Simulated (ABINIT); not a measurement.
# YbP (Fm-3m) in ABINIT: notebook, part 2 of 2

ABINIT 10.8.3 (patched build). The steps go on from the part before.

## 3. Single point, r2SCAN, collinear spin, ferromagnetic start

File run.abi:

```
# Pseudopotentials
pp_dirpath "./"
pseudos "Yb.GGA_PBE-JTH.xml, P.GGA_PBE-JTH.xml"

# Structure
acell 7.4181261303 7.4181261303 7.4181261303
rprim
     0.0000000000     0.7071067812     0.7071067812
     0.7071067812     0.0000000000     0.7071067812
     0.7071067812     0.7071067812     0.0000000000
ntypat 2
znucl 70 15
natom 2
typat 1 2
xred
     0.5000000000     0.5000000000     0.5000000000
     0.0000000000     0.0000000000     0.0000000000

# Plane-wave basis
ecut 653.073270 eV
pawecutdg 46.0

# k points
kptopt 1
ngkpt 8 8 8
nshiftk 1
shiftk 0.0 0.0 0.0

# Exchange and correlation
ixc -497498
usekden 1
pawxcdev 0

# Bands and occupations
nband 22
occopt 3
tsmear 0.05 eV

# Spin
nsppol 2
spinat
     0.0000000000     0.0000000000     1.0000000000
     0.0000000000     0.0000000000     0.0000000000

# SCF cycle
nstep 100
tolvrs 1.0e-7

# Output
iomode 3
prtwf 0
prtden 0
prteig 0
prtebands 0
```

Potentials or basis: JTH PAW PBE v2.0.

On the command line:

```bash
mpirun --bind-to none -np 4 abinit run.abi > log 2>&1
```

run.abo:

```text
.Version 10.8.3 of ABINIT
 Symmetries : space group Fm -3 m (#225); Bravais cF (face-center cubic)
================================================================================
 Values of the parameters that define the memory need of the present run
     intxc =       0    ionmov =       0      iscf =      17    lmnmax =      32
     lnmax =       8     mgfft =      36  mpssoang =       4    mqgrid =    3001
     natom =       2  nloc_mem =       2    nspden =       2   nspinor =       1
    nsppol =       2      nsym =      48    n1xccc =       1    ntypat =       2
    occopt =       3   xclevel =       2
       mpw =        1634          nfft =       46656          nkpt =          29
Pmy_natom=         1
 PAW method is used; the additional fine FFT grid is defined by:
   mgfftf=        48    nfftf =    110592
================================================================================
================================================================================

--------------------------------------------------------------------------------
------------- Echo of variables that govern the present computation ------------
--------------------------------------------------------------------------------
 -outvars: echo values of preprocessed input variables --------
            acell      7.4181261303E+00  7.4181261303E+00  7.4181261303E+00 Bohr
              amu      1.73040000E+02  3.09737620E+01
             ecut      2.40000000E+01 Hartree
              ixc     -497498
         kptrlatt        8    0    0      0    8    0      0    0    8
          kptrlen      5.93450090E+01
            natom           2
            nband          22
            ngfft          36      36      36
          ngfftdg          48      48      48
             nkpt          29
           nspden           2
           nsppol           2
            nstep         100
             nsym          48
           ntypat           2
           occopt           3
        pawecutdg      4.60000000E+01 Hartree
         pawxcdev           0
           prtden           0
        prtebands           0
           prteig           0
          prtkden           1
            prtwf           0
            rprim      0.0000000000E+00  7.0710678120E-01  7.0710678120E-01
                       7.0710678120E-01  0.0000000000E+00  7.0710678120E-01
                       7.0710678120E-01  7.0710678120E-01  0.0000000000E+00
          spgroup         225
           spinat      0.0000000000E+00  0.0000000000E+00  1.0000000000E+00
                       0.0000000000E+00  0.0000000000E+00  0.0000000000E+00
           tolvrs      1.00000000E-07
           tsmear      1.83746611E-03 Hartree
            typat      1  2
          usekden           1
           useylm           1
           xangst      2.7757499982E+00  2.7757499982E+00  2.7757499982E+00
                       0.0000000000E+00  0.0000000000E+00  0.0000000000E+00
            xcart      5.2454072905E+00  5.2454072905E+00  5.2454072905E+00
                       0.0000000000E+00  0.0000000000E+00  0.0000000000E+00
             xred      5.0000000000E-01  5.0000000000E-01  5.0000000000E-01
                       0.0000000000E+00  0.0000000000E+00  0.0000000000E+00
            znucl       70.00000   15.00000

================================================================================

 chkinp: Checking input parameters for consistency.

================================================================================
[... 152 lines left out ...]
 Total magnetization (exact up - dn):                          0.387137

================================================================================

 ----iterations are completed or convergence reached----

 Mean square residual over all n,k,spin=   29.334E-11; max=  21.960E-08
 reduced coordinates (array xred) for    2 atoms
       0.500000000000      0.500000000000      0.500000000000
       0.000000000000      0.000000000000      0.000000000000
 rms dE/dt=  0.0000E+00; max dE/dt=  0.0000E+00; dE/dt below (all hartree)
    1       0.000000000000      0.000000000000      0.000000000000
    2       0.000000000000      0.000000000000      0.000000000000

 cartesian coordinates (angstrom) at end:
    1      2.77574999817091     2.77574999817091     2.77574999817091
    2      0.00000000000000     0.00000000000000     0.00000000000000

 cartesian forces (hartree/bohr) at end:
    1     -0.00000000000000    -0.00000000000000    -0.00000000000000
    2     -0.00000000000000    -0.00000000000000    -0.00000000000000
 frms,max,avg= 0.0000000E+00 0.0000000E+00   0.000E+00  0.000E+00  0.000E+00 h/b

 cartesian forces (eV/Angstrom) at end:
    1     -0.00000000000000    -0.00000000000000    -0.00000000000000
    2     -0.00000000000000    -0.00000000000000    -0.00000000000000
 frms,max,avg= 0.0000000E+00 0.0000000E+00   0.000E+00  0.000E+00  0.000E+00 e/A
 length scales=  7.418126130300  7.418126130300  7.418126130300 bohr
              =  3.925503293096  3.925503293096  3.925503293096 angstroms
 Fermi (or HOMO) energy (hartree) =   0.15382   Average Vxc (hartree)=  -0.39768
 Magnetization (Bohr magneton)=  3.87137158E-01
 Total spin up =  1.46935686E+01   Total spin down =  1.43064314E+01
 Eigenvalues (hartree) for nkpt=  29  k points, SPIN UP:
 kpt#   1, nband= 22, wtk=  0.00195, kpt=  0.0000  0.0000  0.0000 (reduced coord)
  -1.79427   -0.74302   -0.74302   -0.74302   -0.24688    0.11216    0.11216    0.11216
   0.12605    0.13091    0.13091    0.13091    0.20619    0.20619    0.20619    0.26251
   0.26251    0.26251    0.29474    0.29474    0.36724    0.53526
      occupation numbers for kpt#   1
   1.00000    1.00000    1.00000    1.00000    1.00000    1.00000    1.00000    1.00000
   1.00000    1.00000    1.00000    1.00000    0.00000    0.00000    0.00000    0.00000
   0.00000    0.00000    0.00000    0.00000    0.00000    0.00000
 prteigrs : prtvol=0 or 1, do not print more k-points.

 Eigenvalues (hartree) for nkpt=  29  k points, SPIN DOWN:
 kpt#   1, nband= 22, wtk=  0.00195, kpt=  0.0000  0.0000  0.0000 (reduced coord)
  -1.78720   -0.73846   -0.73846   -0.73846   -0.24599    0.12752    0.12752    0.12752
   0.13795    0.13795    0.13795    0.14574    0.21158    0.21158    0.21158    0.26367
   0.26367    0.26367    0.29623    0.29623    0.36825    0.53577
      occupation numbers for kpt#   1
   1.00000    1.00000    1.00000    1.00000    1.00000    1.00000    1.00000    1.00000
   0.99982    0.99982    0.99982    0.98786    0.00000    0.00000    0.00000    0.00000
   0.00000    0.00000    0.00000    0.00000    0.00000    0.00000
 prteigrs : prtvol=0 or 1, do not print more k-points.

--- !EnergyTerms
iteration_state     : {dtset: 1, }
comment             : Components of total free energy in Hartree
kinetic             :  1.33603163106521E+01
hartree             :  6.71023784508306E+01
xc                  : -6.94460956315717E+00
Ewald energy        : -1.43794267623008E+02
psp_core            :  9.57213253223452E+00
local_psp           : -1.42683682091211E+02
PAW spherical_terms : -1.38333090189269E+01
internal            : -2.17221041002586E+02
'-kT*entropy'       : -1.41663774394619E-03
total_energy        : -2.17222457640330E+02
total_energy_eV     : -5.91092419615227E+03
...

--- !EnergyTermsDC
iteration_state     : {dtset: 1, }
comment             : '"Double-counting" decomposition of free energy'
band_energy         : -6.16537565531671E+00
Ewald energy        : -1.43794267623008E+02
psp_core            :  9.57213253223452E+00
xc_dc               : -6.50906358383148E+01
PAW spherical_terms : -1.17428852239717E+01
internal            : -2.17221031808377E+02
'-kT*entropy'       : -1.41663774394619E-03
total_energy_dc     : -2.17222448446121E+02
total_energy_dc_eV  : -5.91092394596510E+03
...

--- !EnergyTermsWithPAWCore
iteration_state     : {dtset: 1, }
comment             : 'Components of total free energy, including PAW core contributions'
Total energy        : -1.44026007069108E+04
Total energy DC     : -1.44026006977166E+04
Total energy (eV)   : -3.91914730782388E+05
Total energy DC (eV): -3.91914730532201E+05
...

 Cartesian components of stress tensor (hartree/bohr^3)
  sigma(1 1)= -1.25107635E-04  sigma(3 2)=  0.00000000E+00
  sigma(2 2)= -1.25107635E-04  sigma(3 1)=  0.00000000E+00
  sigma(3 3)= -1.25107635E-04  sigma(2 1)=  0.00000000E+00

-Cartesian components of stress tensor (GPa)         [Pressure=  3.6808E+00 GPa]
- sigma(1 1)= -3.68079369E+00  sigma(3 2)=  0.00000000E+00
- sigma(2 2)= -3.68079369E+00  sigma(3 1)=  0.00000000E+00
- sigma(3 3)= -3.68079369E+00  sigma(2 1)=  0.00000000E+00

== END DATASET(S) ==============================================================
================================================================================

 -outvars: echo values of variables after computation  --------
            acell      7.4181261303E+00  7.4181261303E+00  7.4181261303E+00 Bohr
           etotal     -2.1722244845E+02
            fcart     -0.0000000000E+00 -0.0000000000E+00 -0.0000000000E+00
                      -0.0000000000E+00 -0.0000000000E+00 -0.0000000000E+00
            rprim      0.0000000000E+00  7.0710678120E-01  7.0710678120E-01
                       7.0710678120E-01  0.0000000000E+00  7.0710678120E-01
                       7.0710678120E-01  7.0710678120E-01  0.0000000000E+00
           strten     -1.2510763472E-04 -1.2510763472E-04 -1.2510763472E-04
                       0.0000000000E+00  0.0000000000E+00  0.0000000000E+00
           xangst      2.7757499982E+00  2.7757499982E+00  2.7757499982E+00
                       0.0000000000E+00  0.0000000000E+00  0.0000000000E+00
             xred      5.0000000000E-01  5.0000000000E-01  5.0000000000E-01
                       0.0000000000E+00  0.0000000000E+00  0.0000000000E+00
 Calculation completed.
```

Hardware: 4 MPI ranks of Arm Neoverse V2, shared host.

What came out:

* Free energy: -5910.9239 eV
* Pressure: 3.7 GPa
* Band gap on the k mesh: none (metal or under the smearing width)
* Net moment: 0.39 μB per cell
* Site moments: Yb +0.36; P +0.00 μB
* Valence electrons inside the program's atomic spheres: Yb 21.82; P 1.60

Levels at points of the mesh, in eV from the Fermi level:
Spin up:
```
           k point  band 11  band 12  band 13  band 14  band 15  band 16  band 17  band 18  band 19  band 20
(0.00, 0.00, 0.00)    -0.62    -0.62     1.43     1.43     1.43     2.96     2.96     2.96     3.83     3.83
(0.50, 0.00, 0.00)    -0.79    -0.69    -0.69    -0.69    -0.62     5.42     6.48     6.48     6.50     8.80
(0.50, 0.50, 0.00)    -0.72    -0.68    -0.68     0.27     0.27     0.64     5.00     5.21     7.57     7.57
```
Spin down:
```
           k point  band 13  band 14  band 15  band 16  band 17  band 18
(0.00, 0.00, 0.00)     1.57     1.57     1.57     2.99     2.99     2.99
(0.50, 0.00, 0.00)    -0.25    -0.25    -0.14     5.46     6.51     6.51
(0.50, 0.50, 0.00)    -0.14     0.46     0.46     0.67     5.04     5.26
```

Caveat: totals of a meta-GGA on PAW files have another zero than those of a GGA; small starting moments can end in a higher magnetic state in this program; the PAW data sets were made with another functional, which shifts forces and pressure a little; spin-orbit coupling is left out, which moves the levels of the heavy elements; without U or exact exchange the f levels are misplaced, which can close gaps and shift moments and volumes. The state reached can hang on the start; a lower one may exist.
